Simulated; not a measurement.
# HgS (F-43m): a series of runs

Aim: see how the results for HgS move with the level of theory and the settings. Levels: PBE, revPBE+D3(BJ), PBE+D3(BJ), RPBE+D4. Tasks: single point, relaxation of cell and atoms.

Program: an electronic-structure code. These are calculated values, not measurements. Logs are shortened: lines on timing, memory, paths and dates and some standing lists are left out, and cuts for length are marked.

## (1) Starting point

Symmetry: F-43m, No. 216, cubic system. The conventional cell has a = 5.852 Å, b = 5.852 Å, c = 5.852 Å, α = 90.00°, β = 90.00°, γ = 90.00°. Around Hg (site symmetry -43m) lie 4 S at 2.53 Å. S (site symmetry -43m) has 4 Hg at 2.53 Å as nearest neighbours.

Measurements of this composition are mostly on another form, of space group No. 152.

## (2) Single point, PBE

input.yaml

```yaml
crystal:
  lattice:
    - [0.0, 2.92585, 2.92585]
    - [2.92585, 0.0, 2.92585]
    - [2.92585, 2.92585, 0.0]
  atoms:
    - { symbol: Hg, position: [0.0, 0.0, 0.0] }
    - { symbol: S, position: [0.75, 0.75, 0.75] }
kpoints:
  mp_grid: { grid: [4, 4, 4] }
scf:
  occupations: { method: fermi_dirac, width: 0.02 }
hamiltonian:
  xc: pbe
  pseudopotentials: { kind: all_electron, lapw: { basis_error: 0.002 } }
output:
  forces: true
  stress: true
  eigenvalues: true
```

Potentials or basis: all-electron LAPW, scalar-relativistic.

Run with:

```console
$ dft run input.yaml --threads 1 --pin off --max-ram 3072MiB --backend cpu --events-out ev --progress --plain --runs-dir out
```

What it wrote:

```text
Warning: RAYON_NUM_THREADS=1 ignored (pool sized by the plan → 1); use --threads N
LAPW: plane waves up to 7.756 Å⁻¹, error target 2.0e-3 eV per atom; small_component_spin mean_spin; S in spheres of 1.087 Å, 14 of its electrons in bands, Dirac shells []; Hg in spheres of 1.447 Å, 34 of its electrons in bands, Dirac shells [] (how accurate: hamiltonian.pseudopotentials.lapw.basis_error, Limitations)
Engine: dft, x86_64-unknown-linux-gnu
Pseudopotentials: kind: all_electron
Pseudopotential: Hg, LAPW, valence charge 34, lapw/all_electron/scalar/gaussian/Hg, Koelling and Harmon's equation, gaussian nucleus
Pseudopotential: S, LAPW, valence charge 14, lapw/all_electron/scalar/gaussian/S, Koelling and Harmon's equation, gaussian nucleus
Functional definition: PBE
  parameter kappa = 0.804
  parameter beta = 0.06672455060314922
  exchange = pbe_x(kappa = kappa, mu = beta*pi^2/3)
  correlation = pbe_c(beta = beta)
Crystal: 2 atoms, lattice volume = 50.094 Å³
Basis set: ecut = 229.2162244905956 eV, 411 PW (Γ), exchange–correlation at level 2
Bands: 29, of which v1, the nominal top of the filled ones, is band 24 counted from 1 (23 counted from 0)
Symmetry: 24 space group operations
Space group: F-43m (ITA 216), of the structure as read, at distance tolerance 3.7e-5 Å
k-points: 8 of 64 (time reversal used)
Non-local potential: Hg, projectors of the file, none
Non-local potential: S, projectors of the file, none
Initial density: superposition of atomic densities (chi_scale 0.1, normalization cell, long waves kept (reshape's long-wave potential 0.00 eV rms))
Initial wavefunctions: plane waves of lowest kinetic energy (no species holds an atomic orbital)
Functional: x = pbe(κ = 0.804, μ = 0.2195149727645171), c = pbe(β = 0.06672455060314922)
iter 1 solved again at ethr=2.36e-3 eV; its pass at ethr=1.00e-1 eV (dr2=1.13e0 eV) is discarded
SCF iter   1: F=—  HF=-544693.188234 eV  |F-HF|=—  |Δ(HF+E_count)|=         —  Δρ=3.40e-2  dr2=1.13e0  ethr=2.36e-3  ⟨swp⟩=2.0  Hψ=1521  notcnv=0
preconditioner: auto → LDOS  [insulator: Δε(μ)=1.634 eV  Ē_g=11.960 eV  σ=0.020 eV  W_gap=0.67  n_scr=14 (ndim 8)  ℏωp=22.3 eV  f_vac=0.249  D(μ)=1.06/eV (n_scr^D=8)  ε∞_Penn≈4.5  β→1.0]
iter 2 solved again at ethr=6.39e-5 eV; its pass at ethr=2.36e-3 eV (dr2=3.07e-2 eV) is discarded
SCF iter   2: F=—  HF=-544692.757108 eV  |F-HF|=—  |Δ(HF+E_count)|=   4.31e-1  Δρ=6.40e-3  dr2=3.07e-2  ethr=6.39e-5  ⟨swp⟩=2.0  Hψ=1175  notcnv=0
SCF iter   3: F=—  HF=-544692.734493 eV  |F-HF|=—  |Δ(HF+E_count)|=         —  Δρ=2.64e-3  dr2=7.43e-3  ethr=6.39e-5  ⟨swp⟩=3.0  Hψ=729  notcnv=0
the basis was enlarged: its passes take 555.0 KiB over the memory plan, 1 of 1 planned eigensolver slots
SCF iter   4: F=—  HF=-544692.725539 eV  |F-HF|=—  |Δ(HF+E_count)|=   8.95e-3  Δρ=3.61e-4  dr2=5.41e-5  ethr=1.55e-5  ⟨swp⟩=3.0  Hψ=709  notcnv=0
SCF iter   5: F=—  HF=-544692.724728 eV  |F-HF|=—  |Δ(HF+E_count)|=   8.11e-4  Δρ=1.22e-4  dr2=5.25e-6  ethr=1.13e-7  ⟨swp⟩=3.0  Hψ=714  notcnv=0
SCF iter   6: F=—  HF=-544692.724722 eV  |F-HF|=—  |Δ(HF+E_count)|=   6.38e-6  Δρ=2.91e-5  dr2=1.90e-7  ethr=1.09e-8  ⟨swp⟩=3.0  Hψ=691  notcnv=0
SCF iter   7: F=-544692.724722 eV  HF=-544692.724722 eV  |F-HF|=2.49e-8  |Δ(HF+E_count)|=   5.17e-7  Δρ=4.49e-6  dr2=3.83e-9  ethr=3.97e-10  ⟨swp⟩=3.0  Hψ=683  notcnv=0
SCF 1 converged in 7 iterations: F = -544692.724722 eV  dr2 = 3.83e-9
SCF converged after 7 iterations
Free energy (F): -544692.724722 eV
Harris-Foulkes:  -544692.724722 eV  (|F-HF|=2.49e-8)
Internal energy: -544692.723529 eV  (E = F + TS)
E sigma→0 (E₀):  -544692.724125 eV
Entropy (-TS):   -0.001193 eV (-0.597 meV/atom)
Fermi energy:    10.175317 eV
--- Per-component energies (eV) ---
  E_band       = -2824.647630
  E_kinetic    = 621642.354809
  E_xc         = -10834.012110
  E_electrostatic = -1155501.066228  (all electrons and nuclei)
  E_smearing   = -0.001193  (= −TS)
  E_closure    = 0.000000  (closes the sum)
  E_atoms      = -544688.254852  (free atoms, spherical and without spin; not in F)
  Σ components = -544692.724722   (vs F -544692.724722, Δ=0.00e0)
  Basis errors (estimates in eV, not in F): energy 9.4e-4 per atom: plane waves 8.5e-4 (5.0e-4 summed), levels above the bands 2.8e-229, relativity 6.3e-8, radial functions 9.3e-5, core shells 2.3e-6; eigenvalues (radial functions only) 9.3e-6; not estimated: angular momenta, meshes, grids; target (lapw.basis_error) 2.0e-3; muffin-tin radii S 1.087 Å, Hg 1.447 Å
--- Forces (eV/Å), atoms counted from 1 ---
  atom   1  Hg     0.00000000    -0.00000000     0.00000000
  atom   2  S     -0.00000000     0.00000000     0.00000000
  max |Σ_I F_I| component: 4.63e-17 eV/Å
--- Stress (GPa, compression-positive) ---
        4.572833      -0.000000      -0.000000
       -0.000000       4.572833       0.000000
       -0.000000       0.000000       4.572833
  P = ⅓ Tr σ = 4.5728 GPa (45.728 kbar)
--- Band table (eV; the first three rows and the last of 8) ---
  k-point 0: bands = ["-195.2446", "-140.0242", "-140.0242", "-140.0242", "-104.0841", "-82.0092", "-82.0092", "-82.0092", "-82.0075", "-82.0075", "-82.0075", "-82.0056", "-52.5542", "-52.5542", "-52.5542", "-3.1179", "3.0447", "3.0447", "3.0447", "3.9539", "3.9539", "9.7103", "10.1615", "10.1615", "10.1615", "16.1525", "16.1525", "16.1525", "20.1292"]
  k-point 1: bands = ["-195.2446", "-140.0242", "-140.0242", "-140.0242", "-104.0841", "-82.0092", "-82.0092", "-82.0092", "-82.0075", "-82.0075", "-82.0075", "-82.0056", "-52.5546", "-52.5542", "-52.5542", "-2.8520", "3.1638", "3.1638", "3.2233", "3.9603", "3.9603", "7.2108", "9.6586", "9.6586", "11.5679", "15.7438", "16.7329", "16.7329", "20.7062"]
  k-point 2: bands = ["-195.2446", "-140.0242", "-140.0242", "-140.0242", "-104.0841", "-82.0092", "-82.0092", "-82.0092", "-82.0075", "-82.0075", "-82.0075", "-82.0056", "-52.5550", "-52.5543", "-52.5543", "-2.5724", "3.2502", "3.2502", "4.0250", "4.0250", "4.3638", "4.6394", "9.1821", "9.1821", "11.7636", "16.8948", "16.8948", "17.0835", "20.3105"]
  k-point 7: bands = ["-195.2446", "-140.0242", "-140.0242", "-140.0242", "-104.0841", "-82.0092", "-82.0092", "-82.0092", "-82.0075", "-82.0075", "-82.0075", "-82.0056", "-52.5548", "-52.5547", "-52.5545", "-2.3918", "3.3847", "3.5331", "3.8290", "3.8938", "4.7350", "4.9995", "7.3347", "7.8321", "13.9857", "15.4539", "16.9058", "18.0352", "20.7740"]
```

Wall time 8.5 s (1 thread of Intel Xeon at 2.50GHz (Skylake/Cascade Lake), shared host); peak memory 0.27 GiB.

Results:

```
Free energy            : -544692.7247 eV
Pressure               : 4.6 GPa
Band gap on the k mesh : none (metal or under the smearing width)
```

Caveat: the k mesh is coarse (spacing up to 0.46 Å⁻¹), so the values aren't converged; the k mesh is thin for a metal, which can move the energy by tens of meV per atom.

## (3) Single point, PBE

input.yaml

```yaml
crystal:
  lattice:
    - [0.0, 2.92585, 2.92585]
    - [2.92585, 0.0, 2.92585]
    - [2.92585, 2.92585, 0.0]
  atoms:
    - { symbol: Hg, position: [0.0, 0.0, 0.0] }
    - { symbol: S, position: [0.75, 0.75, 0.75] }
kpoints:
  mp_grid: { grid: [8, 8, 8] }
scf:
  occupations: { method: gaussian, width: 0.016 }
hamiltonian:
  xc: pbe
  pseudopotentials: { kind: all_electron, lapw: { basis_error: 0.001 } }
output:
  forces: true
  stress: true
  eigenvalues: true
```

Potentials or basis: all-electron LAPW, scalar-relativistic.

Run with:

```console
$ dft run input.yaml --threads 1 --pin off --max-ram 3072MiB --backend cpu --events-out ev --progress --plain --runs-dir out
```

Run time: 29 s. Hardware: 1 thread of Intel Xeon at 2.50GHz (Skylake/Cascade Lake), shared host; peak memory 0.32 GiB.

Results (log left out):

```
Free energy            : -544692.7764 eV
Pressure               : 4.3 GPa
Band gap on the k mesh : none (metal or under the smearing width)
```

Levels at points of the mesh, in eV from the Fermi level:
```tsv
k point	band 27	band 28	band 29	band 30	band 31	band 32
(0.00, 0.00, 0.00)	-0.45	0.00	0.00	0.00	6.00	6.00
(0.00, 0.00, -0.50)	-5.52	-0.98	-0.98	1.60	6.74	6.74
(0.00, -0.50, -0.50)	-4.86	-2.34	-2.34	3.23	3.43	8.51
```

The run has no spin-orbit coupling, so splittings on Hg are missing.

## (4) Relaxation of cell and atoms, revPBE+D3(BJ)

Edit input.yaml of step 3 so:

```diff
@@ -11,5 +11,6 @@
 scf:
-  occupations: { method: gaussian, width: 0.016 }
+  occupations: { method: fermi_dirac, width: 0.05 }
 hamiltonian:
-  xc: pbe
+  xc: revpbe
+  dispersion: d3bj
   pseudopotentials: { kind: all_electron, lapw: { basis_error: 0.001 } }
@@ -18,2 +19,5 @@
   stress: true
-  eigenvalues: true
+relax:
+  f_tol: 0.02
+  max_steps: 60
+  cell: {}
```

Run with:

```console
$ dft run input.yaml --threads 1 --pin off --max-ram 3072MiB --backend cpu --events-out ev --progress --plain --runs-dir out
```

It took 56 s on 1 thread of Intel Xeon at 2.50GHz (Skylake/Cascade Lake), shared host; peak memory 0.34 GiB.

The run converged. Its results:

```yaml
Free_energy: -544706.8793 eV
Relaxed_volume: 25.62 Å³/atom
Relaxed_cell: a = 4.169 Å, b = 4.169 Å, c = 4.169 Å, α = 60.00°, β = 60.00°, γ = 60.00°
Space_group_after_relaxing_to_0.05_Å: F-43m (No. 216)
Energy_gained_by_relaxing: 2.5 meV/atom
Ionic_steps: 3
Pressure_after_relaxing: 0.0 GPa
```

Step by step:
| step | energy change (eV) | largest force (eV/Å) | volume (Å³) |
| --- | --- | --- | --- |
| 1 | 0.0000 | 0.0000 | 50.09 |
| 2 | -0.0050 | 0.0000 | 51.25 |
| 3 | -0.0050 | 0.0000 | 51.25 |

Final structure:
```
Hg S
1.0
     0.00000    2.94818    2.94818
     2.94818    0.00000    2.94818
     2.94818    2.94818    0.00000
Hg S
1 1
Direct
  0.00000 0.00000 0.00000
  0.75000 0.75000 0.75000
```

The run has no spin-orbit coupling, so splittings on Hg are missing. Zero-point motion and thermal expansion aren't in these numbers.

## (5) Relaxation of cell and atoms, PBE+D3(BJ)

Edit input.yaml of step 4 so:

```diff
@@ -13,3 +13,3 @@
 hamiltonian:
-  xc: revpbe
+  xc: pbe
   dispersion: d3bj
@@ -20,3 +20,3 @@
 relax:
-  f_tol: 0.02
+  f_tol: 0.01
   max_steps: 60
```

Potentials or basis: all-electron LAPW, scalar-relativistic.

Run with:

```console
$ dft run input.yaml --threads 1 --pin off --max-ram 3072MiB --backend cpu --events-out ev --progress --plain --runs-dir out
```

What it wrote:

```text
Warning: RAYON_NUM_THREADS=1 ignored (pool sized by the plan → 1); use --threads N
The last accepted step is kept in <dir> (removed where the run ends without a failure and the disk answers)
LAPW: plane waves up to 8.371 Å⁻¹, error target 1.0e-3 eV per atom; small_component_spin mean_spin; S in spheres of 1.059 Å, 14 of its electrons in bands, Dirac shells []; Hg in spheres of 1.399 Å, 44 of its electrons in bands, Dirac shells [] (how accurate: hamiltonian.pseudopotentials.lapw.basis_error, Limitations)
[... 2 set-up lines as earlier in the session ...]
Pseudopotential: Hg, LAPW, valence charge 44, lapw/all_electron/scalar/gaussian/Hg, Koelling and Harmon's equation, gaussian nucleus
[... 6 set-up lines as earlier in the session ...]
Crystal: 2 atoms, lattice volume = 50.094 Å³
Basis set: ecut = 266.95619060853943 eV, 531 PW (Γ), exchange–correlation at level 2
Bands: 35, of which v1, the nominal top of the filled ones, is band 29 counted from 1 (28 counted from 0)
[... 2 set-up lines as earlier in the session ...]
k-points: 29 of 512 (time reversal used)
[... 1 set-up line as earlier in the session ...]
[... 36 lines left out ...]
basis re-selected at this cell: Δ(F+E_penalty+E_count) = +1.909e-7 eV, ΔP = -0.001 GPa vs the last step (what re-selecting the basis moved, after the strain that the cell walked since its last selection, with what the two solves' SCF thresholds leave and, on support functions, any second-order correction that the steps lacked; it is no measure of the basis error at this ecutwfc). This SCF's stress stands 1.12e-2 GPa from its target on what of the cell is left free (relax.cell.stress_tol is 5.00e-2 GPa) and its largest allowed force component is 1.20e-16 eV/Å (relax.f_tol is 1.00e-2 eV/Å): within both
SCF converged after 2 iterations
Free energy (F): -544693.428240 eV
Harris-Foulkes:  -544693.428240 eV  (|F-HF|=7.33e-9)
Internal energy: -544693.427596 eV  (E = F + TS)
E sigma→0 (E₀):  -544693.427918 eV
Entropy (-TS):   -0.000644 eV (-0.322 meV/atom)
Fermi energy:    9.620642 eV
--- Per-component energies (eV) ---
  E_band       = -6194.826369
  E_kinetic    = 621640.157834
  E_xc         = -10833.539496
  E_electrostatic = -1155499.427228  (all electrons and nuclei)
  E_disp       = -0.618706  (pairwise vdW)
  E_smearing   = -0.000644  (= −TS)
  E_closure    = 0.000000  (closes the sum)
  E_atoms      = -544688.254852  (free atoms, spherical and without spin; not in F)
  Σ components = -544693.428240   (vs F -544693.428240, Δ=0.00e0)
  Basis errors (estimates in eV, not in F): energy 4.4e-4 per atom: plane waves 4.0e-4 (2.4e-4 summed), levels above the bands 1.4e-92, relativity 3.0e-8, radial functions 3.5e-5, core shells 1.2e-8; eigenvalues (radial functions only) 6.2e-7; not estimated: angular momenta, meshes, grids; target (lapw.basis_error) 1.0e-3; muffin-tin radii S 1.070 Å, Hg 1.414 Å
--- Forces (eV/Å), atoms counted from 1 ---
  atom   1  Hg     0.00000000    -0.00000000    -0.00000000
  atom   2  S     -0.00000000     0.00000000     0.00000000
  max |Σ_I F_I| component: 5.55e-17 eV/Å
--- Stress (GPa, compression-positive) ---
       -0.011172      -0.000000       0.000000
       -0.000000      -0.011172       0.000000
        0.000000       0.000000      -0.011172
  P = ⅓ Tr σ = -0.0112 GPa (-0.112 kbar)
--- Relaxed structure (2 steps of the walk, 2 accepted, 1 SCFs on fresh bases) ---
  F+E_penalty+E_count = -544693.42824001 eV   max|allowed force component| = 1.203e-16 eV/Å   (the final SCF, on the basis selected at the relaxed cell)
  cell:  # Å, volume = 51.7477 Å³
    - [0.0, 2.9576978169431993, 2.9576978169431993]
    - [2.9576978169431993, 2.5476860164477946e-34, 2.9576978169431993]
    - [2.9576978169431993, 2.9576978169431993, -1.528611609868677e-34]
  atoms:
    - { symbol: Hg, position: [-5.265970420595002e-34, 5.540239713334325e-34, 5.869362864621512e-34] }
    - { symbol: S, position: [0.75, 0.75, 0.75] }
```

It took 56 s on 1 thread of Intel Xeon at 2.50GHz (Skylake/Cascade Lake), shared host; peak memory 0.34 GiB.

What came out:

```yaml
Free_energy: -544693.4282 eV
Relaxed_volume: 25.87 Å³/atom
Relaxed_cell: a = 4.183 Å, b = 4.183 Å, c = 4.183 Å, α = 60.00°, β = 60.00°, γ = 60.00°
Space_group_after_relaxing_to_0.05_Å: F-43m (No. 216)
Energy_gained_by_relaxing: 4.9 meV/atom
Ionic_steps: 3
Pressure_after_relaxing: 0.0 GPa
```

Step by step:
```
step  energy change (eV)  largest force (eV/Å)  volume (Å³)
   1              0.0000                0.0000        50.09
   2             -0.0098                0.0000        51.75
   3             -0.0098                0.0000        51.75
```

Final structure:
```yaml
crystal:
  lattice:
    - [0.00000, 2.95770, 2.95770]
    - [2.95770, 0.00000, 2.95770]
    - [2.95770, 2.95770, 0.00000]
  atoms:
    - { symbol: Hg, position: [0.00000, 0.00000, 0.00000] }
    - { symbol: S, position: [0.75000, 0.75000, 0.75000] }
```

## (6) Relaxation of cell and atoms, RPBE+D4

Edit input.yaml of step 5 so:

```diff
@@ -13,4 +13,4 @@
 hamiltonian:
-  xc: pbe
-  dispersion: d3bj
+  xc: rpbe
+  dispersion: d4
   pseudopotentials: { kind: all_electron, lapw: { basis_error: 0.001 } }
```

Potentials or basis: all-electron LAPW, scalar-relativistic.

Run with:

```console
$ dft run input.yaml --threads 1 --pin off --max-ram 3072MiB --backend cpu --events-out ev --progress --plain --runs-dir out
```

It took 65 s on 1 thread of Intel Xeon at 2.50GHz (Skylake/Cascade Lake), shared host; peak memory 0.34 GiB.

It converged, with:

| Property | Result |
| --- | --- |
| Free energy | -544712.0946 eV |
| Relaxed volume | 25.89 Å³/atom |
| Relaxed cell | a = 4.184 Å, b = 4.184 Å, c = 4.184 Å, α = 60.00°, β = 60.00°, γ = 60.00° |
| Space group after relaxing (to 0.05 Å) | F-43m (No. 216) |
| Energy gained by relaxing | 5.0 meV/atom |
| Ionic steps | 4 |
| Pressure after relaxing | 0.0 GPa |

The path:
```csv
step,energy change (eV),largest force (eV/Å),volume (Å³)
1,0.0000,0.0000,50.09
2,-0.0100,0.0000,51.73
3,-0.0100,0.0000,51.78
4,-0.0100,0.0000,51.78
```

Final structure:
```
Hg S
1.0
     0.00000    2.95832    2.95832
     2.95832    0.00000    2.95832
     2.95832    2.95832    0.00000
Hg S
1 1
Direct
  0.00000 0.00000 0.00000
  0.75000 0.75000 0.75000
```

## (7) The runs side by side

| task | level | cell | k mesh | cutoff (eV) | smearing | basis error allowed | mesh quality | gap on the mesh (eV) | pressure (GPa) | relaxed volume (Å³/atom) |
| --- | --- | --- | --- | --- | --- | --- | --- | --- | --- | --- |
| single point | PBE | as given | 4 × 4 × 4 | 229 | fermi-dirac 0.02 eV | 0.002 eV/atom | coarse | none | 4.6 | - |
| single point | PBE | as given | 8 × 8 × 8 | 249 | gaussian 0.016 eV | 0.001 eV/atom | not flagged | none | 4.3 | - |
| relaxation of cell and atoms | revPBE+D3(BJ) | relaxed | 8 × 8 × 8 | - | fermi-dirac 0.05 eV | 0.001 eV/atom | not flagged | - | 0.0 | 25.62 |
| relaxation of cell and atoms | PBE+D3(BJ) | relaxed | 8 × 8 × 8 | - | fermi-dirac 0.05 eV | 0.001 eV/atom | not flagged | - | 0.0 | 25.87 |
| relaxation of cell and atoms | RPBE+D4 | relaxed | 8 × 8 × 8 | - | fermi-dirac 0.05 eV | 0.001 eV/atom | not flagged | - | 0.0 | 25.89 |

Alike in all rows: potentials or basis all-electron LAPW, scalar-relativistic; no spin polarisation.

Caveats: some runs use coarse meshes; the k mesh is thin for a metal, which can move the energy by tens of meV per atom (some runs).

Compare energies only between runs with the same functional and basis.
